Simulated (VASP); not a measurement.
# LiBr (Fm-3m) in VASP: settings compared, part 2 of 2

VASP 6.6.1.

## 4. Single point, PBE

File INCAR:

```
  PREC = Accurate
  ENCUT = 500
  EDIFF = 1E-6
  ISMEAR = 0
  SIGMA = 0.02
  LREAL = F
  LASPH = T
  NELM = 100
  ALGO = Normal
  ISIF = 2
  LWAVE = F
  LCHARG = T
  GGA = PE
  LELF = T
  LVHAR = T
```

File KPOINTS:

```
Automatic mesh
0
Gamma
  4 4 4
```

File POSCAR:

```
LiBr
1.0
    0.0000000000      2.7506500000      2.7506500000
    2.7506500000      0.0000000000      2.7506500000
    2.7506500000      2.7506500000      0.0000000000
Br Li
1 1
Direct
    0.5000000000      0.5000000000      0.5000000000
    0.0000000000      0.0000000000      0.0000000000
```

Potentials or basis: VASP PAW PBE potentials, release 64 (Br_GW, Li_GW).

Command:

```sh
cat potpaw_PBE.64/Br_GW/POTCAR potpaw_PBE.64/Li_GW/POTCAR > POTCAR
mpirun -np 1 vasp_std > vasp.out
```

OUTCAR:

```text
PREC = Accurate
   ENCUT = 500
   EDIFF = 1E-6
   ISMEAR = 0
   LREAL = F
   LASPH = T
   NELM = 100
   ISIF = 2
   GGA = PE

 ion  position               nearest neighbor table
   1  0.500  0.500  0.500-   2 2.75   2 2.75   2 2.75   2 2.75   2 2.75   2 2.75
   2  0.000  0.000  0.000-   1 2.75   1 2.75   1 2.75   1 2.75   1 2.75   1 2.75

  LATTYP: Found a face centered cubic cell.
 ALAT       =     5.5013000000

  Lattice vectors:

 A1 = (   0.0000000000,   2.7506500000,   2.7506500000)
 A2 = (   2.7506500000,   0.0000000000,   2.7506500000)
 A3 = (   2.7506500000,   2.7506500000,   0.0000000000)

Analysis of symmetry for initial positions (statically):
=====================================================================
 Subroutine PRICEL returns:
 Original cell was already a primitive cell.

 Routine SETGRP: Setting up the symmetry group for a
 face centered cubic supercell.

 Subroutine GETGRP returns: Found 48 space group operations
 (whereof 48 operations were pure point group operations)
 out of a pool of 48 trial point group operations.

The static configuration has the point symmetry O_h .

Analysis of symmetry for dynamics (positions and initial velocities):
=====================================================================
 Subroutine PRICEL returns:
 Original cell was already a primitive cell.

 Routine SETGRP: Setting up the symmetry group for a
 face centered cubic supercell.

 Subroutine GETGRP returns: Found 48 space group operations
 (whereof 48 operations were pure point group operations)
 out of a pool of 48 trial point group operations.

The dynamic configuration has the point symmetry O_h .

 Subroutine INISYM returns: Found 48 space group operations
 (whereof 48 operations are pure point group operations),
 and found     1 'primitive' translations

[... 100 lines left out ...]
  Thomas-Fermi vector in A             =   2.072607
   LORBIT       =      0    0 simple, 1 ext, 2 COOP (PROOUT), +10 PAW based schemes
   GGA     = PE    functional components
   LHFCALC =     F    Hartree Fock is set to
   AEXX    =    0.0000 exact exchange contribution
   IVDW    =     0    specifies the selected vdW correction
   LEPSILON=     F    determine dielectric tensor
   LRPA    =     F    only Hartree local field effects (RPA)
 non-spin polarized calculation
 Gauss-broadening in eV      SIGMA  =   0.02
  energy-cutoff  :      500.00
  volume of cell :       41.62
 maximum number of plane-waves:      1067
   NGX = 15   NGY = 15   NGZ = 15

 number of electron       8.0000001 magnetization

 Free energy of the ion-electron system (eV)
  ---------------------------------------------------
  ext. energy  EPLUGINS =         0.00000000
  ---------------------------------------------------
  free energy    TOTEN  =        -6.62500597 eV

  energy without entropy =       -6.62500597  energy(sigma->0) =       -6.62500597

 E-fermi :  -0.6616     XC(G=0):  -8.2825

 val. band max:       -0.7469387005   @ k =   0.0000   0.0000   0.0000
 cond. band min:       4.1657540048   @ k =   0.0000   0.0000   0.0000
 fundamental gap:      4.9126927053
 Fermi energy:        -0.6616490869

 k-point     1 :       0.0000    0.0000    0.0000
  band No.  band energies     occupation
      1     -14.1833      2.00000
      2      -0.7469      2.00000
      3      -0.7469      2.00000
      4      -0.7469      2.00000
      5       4.1658      0.00000
      6       9.7486      0.00000
      7       9.7486      0.00000
      8       9.7486      0.00000
[... 67 lines left out ...]
 k-point     8 :      -0.2500    0.5000    0.2500
  band No.  band energies     occupation
      1     -13.5228      2.00000
      2      -2.8873      2.00000
      3      -2.8873      2.00000
      4      -1.8888      2.00000
      5       7.2492      0.00000
      6       7.8070      0.00000
      7       8.6985      0.00000
      8       8.6985      0.00000

------------------------ aborting loop because EDIFF is reached ----------------------------------------

  FORCE on cell =-STRESS in cart. coord.  units (eV):
  Direction    XX          YY          ZZ          XY          YZ          ZX
  --------------------------------------------------------------------------------------
  -------------------------------------------------------------------------------------
  Total        0.0774942      0.0774942      0.0774942     -0.0000000     -0.0000000     -0.0000000
  in kB        2.9829366      2.9829366      2.9829366     -0.0000000     -0.0000000     -0.0000000
  external PRESSURE =       2.9829366 kB  Pullay stress =       0.0000000 kB

 VOLUME and BASIS-vectors are now :
 -----------------------------------------------------------------------------
  energy-cutoff  :      500.00
  volume of cell :       41.62
      direct lattice vectors                 reciprocal lattice vectors
     0.000000000  2.750650000  2.750650000    -0.181775217  0.181775217  0.181775217
     2.750650000  0.000000000  2.750650000     0.181775217 -0.181775217  0.181775217
     2.750650000  2.750650000  0.000000000     0.181775217  0.181775217 -0.181775217

 POSITION                                       TOTAL-FORCE (eV/Angst)
 -----------------------------------------------------------------------------------
      2.75065      2.75065      2.75065         0.000000      0.000000      0.000000
      0.00000      0.00000      0.00000        -0.000000     -0.000000     -0.000000
 -----------------------------------------------------------------------------------
    total drift:                                0.000000      0.000000      0.000000

  FREE ENERGIE OF THE ION-ELECTRON SYSTEM (eV)
  ---------------------------------------------------
  free  energy   TOTEN  =        -6.6250059663 eV

  energy  without entropy=       -6.6250059663  energy(sigma->0) =       -6.62500597
```

OSZICAR:

```text
N       E                     dE             d eps       ncg     rms          rms(c)
DAV:   1     0.345908740983E+02    0.34591E+02   -0.40460E+03   128   0.834E+02
DAV:   2    -0.527945992407E+01   -0.39870E+02   -0.39870E+02   176   0.114E+02
DAV:   3    -0.664135802693E+01   -0.13619E+01   -0.13619E+01   168   0.317E+01
DAV:   4    -0.664962935248E+01   -0.82713E-02   -0.82713E-02   184   0.264E+00
DAV:   5    -0.664968092271E+01   -0.51570E-04   -0.51570E-04   184   0.146E-01    0.107E+00
DAV:   6    -0.661876298115E+01    0.30918E-01   -0.88678E-02   160   0.159E+00    0.563E-01
DAV:   7    -0.662204747480E+01   -0.32845E-02   -0.42334E-02   168   0.125E+00    0.218E-01
DAV:   8    -0.662499244902E+01   -0.29450E-02   -0.45209E-03   136   0.545E-01    0.195E-02
DAV:   9    -0.662499353135E+01   -0.10823E-05   -0.47171E-05   192   0.605E-02    0.122E-02
DAV:  10    -0.662500784240E+01   -0.14311E-04   -0.47044E-05   144   0.514E-02    0.814E-03
DAV:  11    -0.662500573203E+01    0.21104E-05   -0.99885E-06   152   0.163E-02    0.878E-04
DAV:  12    -0.662500596634E+01   -0.23430E-06   -0.30307E-07    80   0.394E-03
   1 F= -.66250060E+01 E0= -.66250060E+01  d E =-.668930E-11
```

stdout:

```text
POSCAR found type information on POSCAR BrLi
 POSCAR found :  2 types and       2 ions
 scaLAPACK will be used
 LDA part: xc-table for (Slater+PW92), standard interpolation
 POSCAR, INCAR and KPOINTS ok, starting setup
 FFT: planning ... GRIDC
 FFT: planning ... GRID_SOFT
 FFT: planning ... GRID
 WAVECAR not read
 entering main loop
```

Wall time 4.1 s (1 thread of Intel Xeon 6975P-C (Granite Rapids), shared host); peak memory 0.14 GiB.

What came out:

```yaml
Free_energy: -6.6250 eV
Pressure: 0.3 GPa
Band_gap_on_the_k_mesh: 4.91 eV, direct
```

Levels at points of the mesh, in eV from the valence-band top:
| k point | band 1 | band 2 | band 3 | band 4 | band 5 | band 6 | band 7 | band 8 |
| --- | --- | --- | --- | --- | --- | --- | --- | --- |
| (0.00, 0.00, 0.00) | -13.44 | 0.00 | 0.00 | 0.00 | 4.91 | 10.50 | 10.50 | 10.50 |
| (0.50, 0.00, 0.00) | -12.96 | -2.88 | -0.26 | -0.26 | 5.61 | 8.10 | 8.10 | 11.73 |
| (0.50, 0.50, 0.00) | -12.77 | -2.88 | -1.14 | -1.14 | 6.23 | 7.11 | 11.61 | 12.42 |

Caveat: the k mesh is coarse (spacing up to 0.49 Å⁻¹), so the values aren't converged.

## 5. Single point, RPBE

File INCAR:

```
ALGO = Normal
EDIFF = 1E-6
ENCUT = 550
GGA = RP
ISIF = 2
ISMEAR = 0
LASPH = T
LCHARG = F
LREAL = F
LWAVE = F
NELM = 80
PREC = Accurate
SIGMA = 0.02
```

File KPOINTS:

```
k-points
0
Gamma
  8 8 8
```

POSCAR is that of step 4.

Potentials or basis: VASP PAW PBE potentials, release 64 (Br_GW, Li_GW).

Command:

```sh
cat potpaw_PBE.64/Br_GW/POTCAR potpaw_PBE.64/Li_GW/POTCAR > POTCAR
mpirun -np 1 vasp_std > vasp.out
```

OUTCAR:

```text
EDIFF = 1E-6
   ENCUT = 550
   GGA = RP
   ISIF = 2
   ISMEAR = 0
   LASPH = T
   LREAL = F
   NELM = 80
   PREC = Accurate

 ion  position               nearest neighbor table
   1  0.500  0.500  0.500-   2 2.75   2 2.75   2 2.75   2 2.75   2 2.75   2 2.75
   2  0.000  0.000  0.000-   1 2.75   1 2.75   1 2.75   1 2.75   1 2.75   1 2.75

  LATTYP: Found a face centered cubic cell.
 ALAT       =     5.5013000000

  Lattice vectors:

 A1 = (   0.0000000000,   2.7506500000,   2.7506500000)
 A2 = (   2.7506500000,   0.0000000000,   2.7506500000)
 A3 = (   2.7506500000,   2.7506500000,   0.0000000000)

Analysis of symmetry for initial positions (statically):
=====================================================================
 Subroutine PRICEL returns:
 Original cell was already a primitive cell.

 Routine SETGRP: Setting up the symmetry group for a
 face centered cubic supercell.

 Subroutine GETGRP returns: Found 48 space group operations
 (whereof 48 operations were pure point group operations)
 out of a pool of 48 trial point group operations.

The static configuration has the point symmetry O_h .

Analysis of symmetry for dynamics (positions and initial velocities):
[... 166 lines left out ...]
 Fermi energy:        -0.5429633543

 k-point     1 :       0.0000    0.0000    0.0000
  band No.  band energies     occupation
      1     -14.0522      2.00000
      2      -0.6575      2.00000
      3      -0.6575      2.00000
      4      -0.6575      2.00000
      5       4.4759      0.00000
      6       9.9424      0.00000
      7       9.9424      0.00000
      8       9.9424      0.00000
[... 243 lines left out ...]
 k-point    24 :      -0.3750    0.2500    0.1250
  band No.  band energies     occupation
      1     -13.4914      2.00000
      2      -3.2098      2.00000
      3      -1.9690      2.00000
      4      -1.2560      2.00000
      5       6.5672      0.00000
      6       7.3505      0.00000
      7       8.6925      0.00000
      8      10.1602      0.00000

 [... further k-points ...]

------------------------ aborting loop because EDIFF is reached ----------------------------------------

  FORCE on cell =-STRESS in cart. coord.  units (eV):
  Direction    XX          YY          ZZ          XY          YZ          ZX
  --------------------------------------------------------------------------------------
  -------------------------------------------------------------------------------------
  Total        0.4449058      0.4449058      0.4449058     -0.0000000      0.0000000      0.0000000
  in kB       17.1254770     17.1254770     17.1254770     -0.0000000      0.0000000      0.0000000
  external PRESSURE =      17.1254770 kB  Pullay stress =       0.0000000 kB

 VOLUME and BASIS-vectors are now :
 -----------------------------------------------------------------------------
  energy-cutoff  :      550.00
  volume of cell :       41.62
      direct lattice vectors                 reciprocal lattice vectors
     0.000000000  2.750650000  2.750650000    -0.181775217  0.181775217  0.181775217
     2.750650000  0.000000000  2.750650000     0.181775217 -0.181775217  0.181775217
     2.750650000  2.750650000  0.000000000     0.181775217  0.181775217 -0.181775217

 POSITION                                       TOTAL-FORCE (eV/Angst)
 -----------------------------------------------------------------------------------
      2.75065      2.75065      2.75065        -0.000000      0.000000     -0.000000
      0.00000      0.00000      0.00000         0.000000     -0.000000      0.000000
 -----------------------------------------------------------------------------------
    total drift:                               -0.000000     -0.000000      0.000000

  FREE ENERGIE OF THE ION-ELECTRON SYSTEM (eV)
  ---------------------------------------------------
  free  energy   TOTEN  =        -6.2396412878 eV

  energy  without entropy=       -6.2396412878  energy(sigma->0) =       -6.23964129
```

Wall time 8.1 s (1 thread of Intel Xeon Platinum 8559C (Emerald Rapids), shared host); peak memory 0.16 GiB.

What came out:

```yaml
Free_energy: -6.2396 eV
Pressure: 1.7 GPa
Band_gap_on_the_k_mesh: 5.13 eV, direct
```

Caveat: the PAW data sets were made with another functional, which shifts forces and pressure a little. RPBE gaps usually lie below the measured ones, often by a third to a half.

## 6. For comparison

An earlier run on the cell as given: functional PBE; potentials or basis VASP PAW PBE potentials, release 64 (Br, Li_sv); cutoff 520 eV; k mesh 8 × 8 × 8; occupations fermi-dirac, width 0.05 eV; no spin polarisation.

- Band gap on the k mesh: 4.95 eV, direct

## 7. Summary

| level | potentials or basis | k mesh | cutoff (eV) | smearing | mesh quality | gap on the mesh (eV) | pressure (GPa) |
| --- | --- | --- | --- | --- | --- | --- | --- |
| PBE | VASP PAW PBE potentials, release 54 (Br, Li_sv) | 8 × 8 × 8 | 520 | gaussian 0.02 eV | not flagged | 4.95 | - |
| PBE | VASP PAW PBE potentials, release 64 (Br_GW, Li_GW) | 4 × 4 × 4 | 450 | gaussian 0.02 eV | coarse | 4.91 | 0.3 |
| PBE | VASP PAW PBE potentials, release 64 (Br_GW, Li_GW) | 4 × 4 × 4 | 500 | gaussian 0.02 eV | coarse | 4.91 | 0.3 |
| RPBE | VASP PAW PBE potentials, release 64 (Br_GW, Li_GW) | 8 × 8 × 8 | 550 | gaussian 0.02 eV | not flagged | 5.13 | 1.7 |
| PBE | VASP PAW PBE potentials, release 64 (Br, Li_sv) | 8 × 8 × 8 | 520 | fermi-dirac 0.05 eV | not flagged | 4.95 | - |

Alike in all rows: task single point; no spin polarisation; cell as given.

Caveats: some runs use coarse meshes; the cutoff is under 1.25 times the usual one of these potentials, so pressure, stress and relaxed cells hold a basis-set (Pulay) error (some runs); the PAW data sets were made with another functional, which shifts forces and pressure a little (some runs).

Absolute energies hang on the potentials; compare differences alone.
